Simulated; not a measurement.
Crystal: SiO2.

```
CELL_PARAMETERS angstrom
4.23317 0.00000 0.00000
0.00000 4.23317 0.00000
0.00000 0.00000 2.69349
ATOMIC_POSITIONS crystal
Si 0.00000 0.00000 0.00000
Si 0.50000 0.50000 0.50000
O 0.80684 0.19316 0.50000
O 0.30684 0.30684 0.00000
O 0.19316 0.80684 0.50000
O 0.69316 0.69316 0.00000
```

The cell comes from a database or a generator and needn't be the stable form of this composition.

Base run:

* Program: an electronic-structure code
* Functional: BLYP
* Potentials or basis: built-in PAW
* Cutoff: 420 eV (not typed: the program's choice for these potentials)
* k mesh: 6 × 6 × 10
* Occupations: fermi-dirac, width 0.05 eV
* Spin: no spin polarisation

Its results: band gap on the k mesh 5.18 eV, direct; pressure 5.0 GPa; largest force 0.023 eV/Å.

**Question.** The run is repeated on the same cell with these changes: functional from BLYP to PBE. What comes out?

**Answer.** Band gap on the k mesh 5.03 eV, direct; pressure -0.1 GPa; largest force 0.012 eV/Å.

PBE binds more tightly than BLYP, so the same cell stands under less pressure.

Caveats: the density of states is complete only up to the lowest level of the last band computed; the PAW data sets come from PBE, with cores solved anew for the run's functional, which leaves a small shift of forces and pressure (some runs).

A k mesh can miss the band edges.

Run times: of two timed runs behind this (inputs of 6 atoms), the shorter took 7.6 s of wall time and the longer 7.9 s, on 2 threads of Intel Xeon Platinum 8488C (Sapphire Rapids). Launch command: `dft run input.yaml --threads 2 --pin off --max-ram 5632MiB --backend cpu --events-out ev --progress --plain --runs-dir out`. The hosts were shared, and the program was a development build.
